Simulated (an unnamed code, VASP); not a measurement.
## TiS2 in VASP and in the unnamed code

```
Ti S
1.0
     0.00000    4.81070    4.81070
     4.81070    0.00000    4.81070
     4.81070    4.81070    0.00000
Ti S
4 8
Direct
  0.12500 0.12500 0.62500
  0.12500 0.62500 0.12500
  0.62500 0.12500 0.12500
  0.12500 0.12500 0.12500
  0.37501 0.37501 0.37501
  0.37502 0.87499 0.87499
  0.87499 0.87499 0.37502
  0.87499 0.37502 0.87499
  0.87499 0.87499 0.87499
  0.87498 0.37501 0.37501
  0.37501 0.87498 0.37501
  0.37501 0.37501 0.87498
```

Alike in both runs: functional PBEsol; k mesh 6 × 6 × 6; occupations gaussian, width 0.1 eV; no spin polarisation.

The unnamed code relaxed the structure, and its values are those at the end. VASP's run is a single point on that final structure, the one shown.

|  | VASP | unnamed code |
| --- | --- | --- |
| version | VASP 6.6.1 | unnamed code |
| potentials or method | VASP PAW PBE potentials, release 64 (Ti_sv, S) | scalar-relativistic, plane waves, PAW |
| plane-wave cutoff (eV) | 520 | 420 |
| valence electrons in the cell | 96 | 96 |

```csv
,VASP,unnamed code,unnamed code less VASP
gap on the k mesh at the Fermi level (eV),none,none,-
pressure (GPa),0.0,0.0,-0.03
rms of the force components (eV/Å),0.004,0.001,-0.0033
```

A gap of «none» marks a metal or a gap that the smearing closes.

Caveats: the PAW data sets were made with another functional, which shifts forces and pressure a little (VASP).

Run times:

- unnamed code: 16 s of wall time on 8 threads (processor not recorded), started by `dft run input.yaml --threads 8 --pin off --max-ram 22528MiB --backend cpu --events-out ev --progress --plain --runs-dir out`.

Each time is that of a single run on a shared host, so it is rough. The unnamed code's time covers its whole relaxation, of 7 steps. The unnamed code was a development build.
